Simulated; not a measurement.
**LaGaO3 (R-3c): a single-point run**

The task is a single-point run on LaGaO3 (R-3c). The structure is shown as the input types it.

Method: DFT PBE, scalar-relativistic, plane waves, PAW.

### Step 1. The starting structure

Symmetry: R-3c, No. 167, trigonal system. Conventional cell: a = 5.595 Å, b = 5.595 Å, c = 13.461 Å, α = 90.00°, β = 90.00°, γ = 120.00°. Around La (site symmetry 32) lie 3 O at 2.41 Å. Around Ga (site symmetry -3) lie 6 O at 2.00 Å. Around O (site symmetry 2) lie 2 Ga at 2.00 Å and 1 La at 2.41 Å.

As a file:

```cif
data_structure
_symmetry_space_group_name_H-M 'R-3c:H'
_symmetry_Int_Tables_number 167
_cell_length_a 5.5949
_cell_length_b 5.5949
_cell_length_c 13.4611
_cell_angle_alpha 90.000
_cell_angle_beta 90.000
_cell_angle_gamma 120.000
_cell_volume 364.92
loop_
_atom_site_label
_atom_site_type_symbol
_atom_site_symmetry_multiplicity
_atom_site_Wyckoff_symbol
_atom_site_fract_x
_atom_site_fract_y
_atom_site_fract_z
_atom_site_occupancy
La1 La 6 a 0.33333 0.66667 0.91667 1
Ga1 Ga 6 b 0.00000 0.00000 0.00000 1
O1 O 18 e 0.56884 0.00000 0.25000 1
```

### Step 2. The run

Contents of input.yaml:

```yaml
crystal:
  lattice:
    - [2.797457138908, 1.615112632195, 4.4870222705]
    - [-2.797457138908, 1.615112632195, 4.4870222705]
    - [0.0, -3.23022526439, 4.4870222705]
  atoms:
    - { symbol: La, position: [0.25, 0.25, 0.25] }
    - { symbol: La, position: [0.75, 0.75, 0.75] }
    - { symbol: Ga, position: [0.0, 0.0, 0.0] }
    - { symbol: Ga, position: [0.5, 0.5, 0.5] }
    - { symbol: O, position: [0.8188359655, 0.6811640345, 0.25] }
    - { symbol: O, position: [0.25, 0.8188359655, 0.6811640345] }
    - { symbol: O, position: [0.6811640345, 0.25, 0.8188359655] }
    - { symbol: O, position: [0.1811640345, 0.3188359655, 0.75] }
    - { symbol: O, position: [0.75, 0.1811640345, 0.3188359655] }
    - { symbol: O, position: [0.3188359655, 0.75, 0.1811640345] }
basis:
  ecutwfc: 420
  ecutrho_ratio: 1
kpoints:
  mp_grid: { grid: [6, 6, 6] }
hamiltonian:
  xc: pbe
scf:
  occupations: { method: gaussian, width: 0.05 }
  max_iter: 60
output:
  forces: true
  stress: true
```

The run is started by

```
$ dft run input.yaml --threads 4 --pin off --max-ram 8192MiB --backend cpu --events-out ev --progress --plain --runs-dir out
```

The program printed (excerpt; [...] marks lines left out):

```text
Warning: basis.ecutrho_ratio = 1 (ecutrho = 420 eV) is below the records' recommended 1680 eV
settings of this run that can trade accuracy for cost: basis.ecutrho_ratio < 4. Do not mix this run's numbers with those of runs without the same settings; the input reference describes each key
Warning: RAYON_NUM_THREADS=4 ignored (pool sized by the plan → 4); use --threads N
[...]
Pseudopotentials: kind: paw
Pseudopotential: La, paw, valence charge 11, recommended cutoff 420 eV (normal), La.paw
Pseudopotential: Ga, paw, valence charge 13, recommended cutoff 420 eV (normal), Ga.paw
Pseudopotential: O, paw, valence charge 6, recommended cutoff 420 eV (normal), O.paw
Functional definition: PBE
[...]
Crystal: 10 atoms, lattice volume = 121.640 Å³
Basis set: ecut = 420 eV, 2391 PW (Γ), exchange–correlation on 60×60×60 points (8 copies of the dense FFT grid, shifted against one another)
Bands: 52, of which v1, the nominal top of the filled ones, is band 42 counted from 1 (41 counted from 0)
Symmetry: 12 space group operations
Space group: R-3c (ITA 167), of the structure as read, at distance tolerance 5.0e-5 Å
k-points: 32 of 216
[...]
SCF iter   1: F=—  HF=-23487.620955 eV  |F-HF|=—  |Δ(HF+E_count)|=         —  Δρ=7.11e-3  dr2=3.70e-2  ethr=1.77e-3  ⟨swp⟩=4.2  Hψ=6277  notcnv=0
[...]
SCF iter   7: F=-23487.621285 eV  HF=-23487.621285 eV  |F-HF|=7.36e-9  |Δ(HF+E_count)|=   4.68e-7  Δρ=6.06e-6  dr2=4.09e-8  ethr=1.45e-10  ⟨swp⟩=4.1  Hψ=5830  notcnv=0
[...]
SCF converged after 7 iterations
Free energy (F): -23487.621285 eV
[...]
E sigma→0 (E₀):  -23487.621285 eV
Fermi energy:    12.501391 eV
[...]
--- Forces (eV/Å), atoms counted from 1 ---
  atom   1  La    -0.00000000     0.00000000    -0.00000000
  atom   2  La     0.00000000     0.00000000     0.00000000
  atom   3  Ga     0.00000000    -0.00000000    -0.00000000
  atom   4  Ga     0.00000000     0.00000000     0.00000000
  atom   5  O      0.09142924     0.00000000     0.00000000
  atom   6  O     -0.04571462     0.07918004    -0.00000000
  atom   7  O     -0.04571462    -0.07918004    -0.00000000
  atom   8  O     -0.09142924    -0.00000000    -0.00000000
[...]
--- Stress (GPa, compression-positive) ---
       15.319230      -0.000000       0.000000
       -0.000000      15.319230      -0.000000
        0.000000      -0.000000      15.634804
  P = ⅓ Tr σ = 15.4244 GPa (154.244 kbar)
settings of this run that can trade accuracy for cost: basis.ecutrho_ratio < 4. Do not mix this run's numbers with those of runs without the same settings; the input reference describes each key
```

It took 4.8 s on 4 threads of Arm Neoverse V2, shared host; peak memory 0.6 GiB.

### Step 3. Checking the result

The program finished normally, with warnings (cutoff below recommended). It gives a pressure of 15 GPa, which is large; a structure far from rest gives such values too, whatever the setting.

In the input, basis.ecutrho_ratio is 1. The grid or cutoff for the density and potential is too coarse for the wavefunction basis: a density holds Fourier components up to twice the waves' wavevector.

To check: set basis.ecutrho_ratio to 4.

### Step 4. Second run, to compare

Other changes include scf.max_iter, kpoints.band_path, scf.n_extra_bands, output requests.

Edit input.yaml of step 2 so:

```diff
@@ -2,5 +2,5 @@
   lattice:
-    - [2.797457138908, 1.615112632195, 4.4870222705]
-    - [-2.797457138908, 1.615112632195, 4.4870222705]
-    - [0.0, -3.23022526439, 4.4870222705]
+    - [2.7974571389, 1.6151126322, 4.4870222705]
+    - [-2.7974571389, 1.6151126322, 4.4870222705]
+    - [0.0, -3.2302252644, 4.4870222705]
   atoms:
@@ -18,5 +18,11 @@
   ecutwfc: 420
-  ecutrho_ratio: 1
+  ecutrho_ratio: 4
 kpoints:
   mp_grid: { grid: [6, 6, 6] }
+  band_path:
+    path:
+      - [[0.0, 0.0, 0.0], [0.5, 0.5, 0.5], [0.74695637, 0.25304363, 0.5]]
+      - [[0.5, -0.25304363, 0.25304363], [0.5, 0.0, 0.0], [0.0, 0.0, 0.0], [0.37652181, -0.37652181, 0.0]]
+      - [[0.62347819, 0.0, 0.37652181], [0.5, 0.0, 0.5], [0.0, 0.0, 0.0]]
+    npoints: 10
 hamiltonian:
@@ -25,3 +31,3 @@
   occupations: { method: gaussian, width: 0.05 }
-  max_iter: 60
+  n_extra_bands: 33
 output:
@@ -29 +35,10 @@
   stress: true
+  eigenvalues: true
+  populations: true
+  hubbard: { sites: [{ species: La, l: f }] }
+  dos: { projected: true, de: 0.02, nscf_kmesh: { grid: [9, 9, 9] } }
+  bader: false
+  write_density: true
+  write_potential: true
+  elf: true
+  volumetric_format: npy
```

The run is started by

```
$ dft run input.yaml --threads 4 --pin off --max-ram 8192MiB --backend cpu --events-out ev --progress --plain --runs-dir out
```

Excerpt of the output:

```text
[...]
Basis set: ecut = 420 eV, 2391 PW (Γ), exchange–correlation on 80×80×80 points (8 copies of the dense FFT grid, shifted against one another)
[...]
k-points: 32 of 216
[...]
SCF iter   1: F=—  HF=-23482.465178 eV  |F-HF|=—  |Δ(HF+E_count)|=         —  Δρ=2.48e-3  dr2=3.03e-3  ethr=1.77e-3  ⟨swp⟩=5.0  Hψ=9353  notcnv=0  defer=159
preconditioner: auto → Resta (q_TF=auto, 2.565 Å⁻¹)  ε∞=4.3  [insulator: Δε(μ)=3.347 eV  Ē_g=16.890 eV  σ=0.050 eV  W_gap=1.00  n_scr=26 (ndim 8)  ℏωp=30.9 eV  f_vac=0.000  D(μ)=0.00/eV (n_scr^D=0)  ε∞_Penn≈4.3]
SCF iter   2: F=—  HF=-23482.467007 eV  |F-HF|=—  |Δ(HF+E_count)|=   1.83e-3  Δρ=1.27e-3  dr2=7.15e-4  ethr=3.61e-6  ⟨swp⟩=2.0  Hψ=2923  notcnv=0  defer=346
[...]
SCF iter   5: F=—  HF=-23482.467875 eV  |F-HF|=—  |Δ(HF+E_count)|=   9.82e-7  Δρ=1.81e-5  dr2=2.22e-7  ethr=3.10e-9  ⟨swp⟩=2.0  Hψ=2717  notcnv=0  defer=346
SCF iter   6: F=-23482.467876 eV  HF=-23482.467876 eV  |F-HF|=9.25e-9  |Δ(HF+E_count)|=   2.98e-7  Δρ=3.26e-6  dr2=8.96e-9  ethr=1.19e-10  ⟨swp⟩=12.5  Hψ=15193  notcnv=0
[...]
SCF converged after 6 iterations
Free energy (F): -23482.467876 eV
[...]
E sigma→0 (E₀):  -23482.467876 eV
Fermi energy:    12.418371 eV
[...]
  P = ⅓ Tr σ = 0.0041 GPa (0.041 kbar)
[...]
```

Run time: 20 s. Hardware: 4 threads of Arm Neoverse V2, shared host; peak memory 0.83 GiB.

The maps below are laid out on this run's own conventional cell (a, b, c = 5.595, 5.595, 13.461 Å).

Density in a lattice plane of the grid's cell (edges 5.59 and 13.46 Å, at 0.000 of the third edge), which holds La and Ga and O.

Ten even steps from '0' (0.05 e/Å³) to '9' (53.16 e/Å³):
```
0000000000
0000000000
0000000000
0000000000
0000100000
0000000000
0000000000
0000000000
0000000000
9000000000
0000000000
0000000000
0000000000
0000000000
0000001000
0000000000
0000000000
0000000000
0000000000
9000000000
```
Columns run along the first of these edges and rows up along the second, over one cell in 10 and 20 even steps from the bottom left corner. Atoms in the plane (fractional): La at (0.00, 0.25), La at (0.00, 0.75), Ga at (0.00, 0.00), Ga at (0.00, 0.50), O at (0.57, 0.25), O at (0.43, 0.75).

ELF in the same plane.

Ten even steps from '0' (0.02) to '9' (0.86):
```
1121007971
0122007993
2000101631
9925983039
0748487088
9925983039
2000101631
0122007993
1121007971
4011101110
1179700121
0399700221
2136101000
9930389529
0880784847
9930389529
2136101000
0399700221
1179700121
4011101110
```
Columns run along the first of these edges and rows up along the second, over one cell in 10 and 20 even steps from the bottom left corner. Atoms in the plane (fractional): La at (0.00, 0.25), La at (0.00, 0.75), Ga at (0.00, 0.00), Ga at (0.00, 0.50), O at (0.57, 0.25), O at (0.43, 0.75).

Both are smooth fields of the valence electrons: close to the nuclei they are not physical.

Maxima of ELF outside the ion cores: 0.84 in the shell around O, 0.6 Å from O.

| run | ending | energy change | pressure (GPa) | gap (eV) | force (eV/Å) | cycles | time |
| --- | --- | --- | --- | --- | --- | --- | --- |
| first try | converged | -515.3 meV/atom | 15.4 | 3.50 | 0.09 | 7 | 4.8 s |
| second try | converged | 0 | 0.0 | 3.36 | 0.00 | 6 | 20 s |

### Step 5. Outcome

| quantity | value |
| --- | --- |
| first try | converged, 7 SCF cycles |
| fault in the input | density grid too coarse |
| second try | converged, 6 SCF cycles |
| energy (zero set by the potentials) | -23482.4679 eV |
| pressure | 0.00 GPa |
| gap on the mesh | 3.36 eV |
| largest force | 0.000 eV/Å |

Both runs converge, but the first lies -515.3 meV/atom from the second; on mending, the pressure goes from 15.4 to 0.0 GPa, the gap on the mesh goes from 3.50 to 3.36 eV, the largest force goes from 0.09 to 0.00 eV/Å. The second, on usual settings, is the one to trust of the two, though its own convergence isn't tested here. The gap of the reference lacks spin-orbit coupling, though the cell holds La.
